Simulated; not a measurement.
The calculation used an electronic-structure code, DFT PBE, scalar-relativistic, plane waves, PAW.

Structure of CaAu₅:

```
CELL_PARAMETERS angstrom
0.00000 3.93178 3.93178
3.93178 0.00000 3.93178
3.93178 3.93178 0.00000
ATOMIC_POSITIONS crystal
Ca 0.00000 0.00000 0.00000
Au 0.75000 0.75000 0.75000
Au 0.37530 0.87411 0.37530
Au 0.37530 0.37530 0.87411
Au 0.37530 0.37530 0.37530
Au 0.87411 0.37530 0.37530
```

Settings: cutoff 420 eV, Γ-centred mesh 8×8×8 on the computed 6-atom cell, Gaussian smearing of 0.10 eV; no spin polarisation.

Levels along Γ–X–U | K–Γ–L–W–X, in eV from the Fermi level, sorted by energy at each point. Points in fractions of the primitive reciprocal vectors: Γ (0.000 0.000 0.000), X (-0.500 -0.500 0.000), U (-0.375 -0.375 0.250), K (-0.375 0.000 0.375), L (0.000 0.000 0.500), W (-0.500 -0.250 0.250).
```csv
point,"k (1/Å, with 2π)",band 49,band 50,band 51,band 52,band 53,band 54,band 55
Γ,0.000,-1.74,-1.74,-0.51,0.17,0.17,0.17,1.52
-,0.114,-1.83,-1.81,-0.83,0.14,0.16,0.16,1.65
-,0.228,-2.08,-2.02,-1.27,-0.35,0.15,0.15,1.99
-,0.342,-2.45,-2.31,-1.58,-1.00,0.13,0.13,1.97
-,0.457,-2.84,-2.60,-1.91,-1.43,0.12,0.12,1.75
-,0.571,-2.99,-2.74,-2.32,-1.54,0.10,0.10,1.42
-,0.685,-2.98,-2.75,-2.61,-1.57,0.09,0.09,1.16
X,0.799,-2.98,-2.75,-2.72,-1.58,0.09,0.09,1.07
-,0.839,-2.98,-2.75,-2.72,-1.59,0.04,0.09,1.14
-,0.880,-2.98,-2.75,-2.71,-1.63,-0.06,0.10,1.31
-,0.920,-2.97,-2.75,-2.70,-1.71,-0.17,0.11,1.54
-,0.961,-2.96,-2.75,-2.68,-1.81,-0.24,0.14,1.79
-,1.001,-2.95,-2.74,-2.67,-1.94,-0.27,0.16,2.03
-,1.041,-2.93,-2.74,-2.65,-2.08,-0.27,0.20,2.25
U,1.081,-2.90,-2.72,-2.65,-2.20,-0.23,0.23,2.43
K,1.081,-2.90,-2.72,-2.65,-2.20,-0.23,0.23,2.43
-,1.203,-2.83,-2.75,-2.58,-2.28,0.01,0.36,2.62
-,1.324,-2.75,-2.60,-2.35,-2.05,0.34,0.50,2.32
-,1.445,-2.59,-2.39,-2.12,-1.66,0.61,0.64,1.99
-,1.566,-2.34,-2.05,-1.95,-1.15,0.61,0.71,1.80
-,1.687,-2.07,-1.83,-1.54,-0.55,0.46,0.53,1.82
-,1.808,-1.83,-1.76,-0.90,0.01,0.26,0.27,1.64
Γ,1.929,-1.74,-1.74,-0.51,0.17,0.17,0.17,1.52
-,2.028,-1.83,-1.74,-0.81,0.15,0.21,0.21,1.60
-,2.127,-2.08,-1.74,-1.44,0.01,0.30,0.30,1.88
-,2.226,-2.39,-2.15,-1.74,-0.17,0.40,0.40,1.94
-,2.324,-2.66,-2.66,-1.74,-0.33,0.50,0.50,1.94
-,2.423,-2.79,-2.79,-1.74,-0.44,0.58,0.58,1.97
-,2.522,-2.83,-2.83,-1.74,-0.52,0.64,0.64,2.02
L,2.621,-2.85,-2.85,-1.74,-0.55,0.67,0.67,2.04
-,2.702,-2.86,-2.85,-1.79,-0.73,0.59,0.72,1.83
-,2.782,-2.88,-2.84,-1.95,-1.12,0.27,0.88,1.78
-,2.863,-2.87,-2.81,-2.20,-1.51,-0.19,1.10,1.79
-,2.944,-2.83,-2.75,-2.46,-1.81,-0.64,1.34,1.80
-,3.025,-2.80,-2.69,-2.55,-2.04,-1.03,1.57,1.81
-,3.105,-2.82,-2.64,-2.49,-2.17,-1.33,1.74,1.81
W,3.186,-2.84,-2.57,-2.51,-2.20,-1.46,1.81,1.81
-,3.243,-2.82,-2.62,-2.54,-2.15,-1.38,1.43,2.20
-,3.300,-2.79,-2.74,-2.59,-2.03,-1.18,1.08,2.46
-,3.357,-2.85,-2.77,-2.64,-1.91,-0.91,0.76,2.16
-,3.414,-2.93,-2.76,-2.67,-1.78,-0.61,0.49,1.82
-,3.471,-2.97,-2.75,-2.70,-1.68,-0.31,0.27,1.49
-,3.528,-2.98,-2.75,-2.71,-1.60,-0.04,0.13,1.20
X,3.586,-2.98,-2.75,-2.72,-1.58,0.09,0.09,1.07
```

Spin-orbit coupling is left out, which matters for the bands of heavy elements.

A run of the PBE single point behind this (6 atoms in its input) needed 2.5 min on one thread of Arm Neoverse V1. Launch command: `dft run input.yaml --threads 1 --pin off --max-ram 2560MiB --backend cpu --events-out ev --progress --plain --runs-dir out`. The host was shared with other jobs. The program was a development build.
